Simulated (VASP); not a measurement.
A run of VASP 6.6.1:

Contents of INCAR:

```
SYSTEM = BP
PREC = Accurate
ENCUT = 520
EDIFF = 1E-6
ISMEAR = 0
SIGMA = 0.05
LREAL = .False.
LASPH = .True.
NELM = 100
ALGO = Fast
ISIF = 2
LWAVE = .False.
LCHARG = .False.
GGA = PE
NBANDS = 16
```

File KPOINTS:

```
regular mesh
0
Gamma
  12 12 6
  0 0 0
```

File POSCAR:

```
BP
1.0
    3.2370359494      0.0000000000      0.0000000000
   -1.6185179747      2.8033553651      0.0000000000
    0.0000000000      0.0000000000      5.1819480658
B P
2 2
Direct
    0.6055069694      0.3333333333      0.5003782292
    0.3944930306      0.6666666667      0.0003782292
    0.7316715672      0.3333333333      0.8746217708
    0.2683284328      0.6666666667      0.3746217708
```

Potentials or basis: VASP PAW PBE potentials, release 64 (B, P).

The run is started by

```console
$ cat potpaw_PBE.64/B/POTCAR potpaw_PBE.64/P/POTCAR > POTCAR
$ mpirun -np 1 vasp_std > vasp.out
```

Hardware: 1 thread of Intel(R) Xeon(R) 6975P-C (Granite Rapids) (shared host).

Question: How long does it take, and how much memory?

Answer: It took 56 s on 1 thread of Intel(R) Xeon(R) 6975P-C (Granite Rapids), with other jobs on the host, peak memory 0.29 GiB. Counts: scf iterations 14, k points 296.
